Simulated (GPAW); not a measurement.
SiC (Moissanite):

```xyz
4
Lattice="3.0760 0.0000 0.0000 -1.5380 2.6639 0.0000 0.0000 0.0000 5.0480" Properties=species:S:1:pos:R:3 pbc="T T T"
Si    1.5380    0.8880    2.5240
Si    0.0000    1.7759    0.0000
C     1.5380    0.8880    4.4675
C     0.0000    1.7759    1.9435
```

- Program: GPAW 26.7.0
- Task: relaxation of cell and atoms
- Functional: RPBE
- Potentials or basis: the program's PAW data sets (release 1.2.1) made for this functional
- Cutoff: 800 eV
- Basis: pw
- k mesh: 7 × 7 × 4
- Occupations: fermi-dirac, width 0.05 eV
- Spin: no spin polarisation

At the start: pressure 8.3 GPa; volume 10.34 Å³/atom.

Question: Where does the relaxation end?

Answer: Over 7 steps the energy falls by 19.1 meV/atom and the volume is 10.72 Å³/atom (+3.7 %); space group P6_3mc (No. 186, to 0.05 Å).

Step by step:
```tsv
step	energy change (eV)	largest force (eV/Å)	pressure (GPa)	volume (Å³)
1	0.0000	0.7759	8.26	41.36
2	-0.0387	0.4104	6.72	41.60
3	-0.0644	0.1626	3.86	42.11
4	-0.0687	0.1401	2.97	42.28
5	-0.0763	0.0058	0.05	42.87
6	-0.0763	0.0015	-0.01	42.88
7	-0.0763	0.0040	-0.03	42.89
```

Final structure:
```
Si C
1.0
     3.11396    0.00000    0.00000
    -1.55698    2.69677    0.00000
     0.00000    0.00000    5.10718
Si C
2 2
Direct
  0.66667 0.33333 0.50452
  0.33333 0.66667 0.00452
  0.66667 0.33333 0.88048
  0.33333 0.66667 0.38048
```

Caveat: the real-space grid changes only in steps as the cell moves.

Cost: the RPBE cell relaxation behind this (4 atoms in its input) took 3.9 min on one thread of Arm Neoverse N1. The host was shared with other jobs.
